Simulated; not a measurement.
## Calculated coordination and ¹⁴N quadrupole coupling for PbCN2

Cell: a Materials Project structure (computed, not necessarily an observed phase), taken as it stands.

Space group Pnma (No. 62); a = 5.5437, b = 3.8614, c = 12.0141 Å.

| site | Wyckoff | site symmetry | x | y | z |
| --- | --- | --- | --- | --- | --- |
| Pb | 4c | .m. | 0.8865 | 0.2500 | 0.1342 |
| C | 4c | .m. | 0.6186 | 0.2500 | 0.9005 |
| N9 | 4c | .m. | 0.6738 | 0.7500 | 0.4399 |
| N13 | 4c | .m. | 0.0802 | 0.7500 | 0.3573 |

One atom of each set is listed.

All values are calculated (DFT, PBE, plane waves and PAW, scalar-relativistic, 420 eV cutoff, Γ-centred 5×7×3 k-points, Fermi–Dirac smearing 0.02 eV), not measured.

Q(¹⁴N) = 20.44 mb.

(1) Rank these N sites by |C_Q|, smallest first.
A. N9: 1 C at 1.24 Å; also 3 Pb at 2.36–2.66 Å
B. N13: 1 C at 1.22 Å; also 2 Pb at 2.57 Å

Answers

(1) B (0.229 MHz, η = 0.65), A (0.782 MHz, η = 0.41).

At N9 V_zz points along its bond to C (within 12°). Like point charges on the first shell alone (each adding as 1/d³) would put N13 above N9: the covalent part of each bond and the atoms beyond the first shell count as well.

The largest force is 0.4 eV/Å, so the atoms aren't at the calculated equilibrium and relaxing them would move these values.

The run behind this (16 atoms in its input) took 20 s of wall time on one thread of Intel Xeon 6975P-C (Granite Rapids), with a peak memory of 0.78 GiB. Launch command: `dft run input.yaml --threads 1 --pin off --max-ram 3072MiB --backend cpu --events-out ev --progress --plain --runs-dir out`. The host was shared, so the time is rough. The program was a development build.
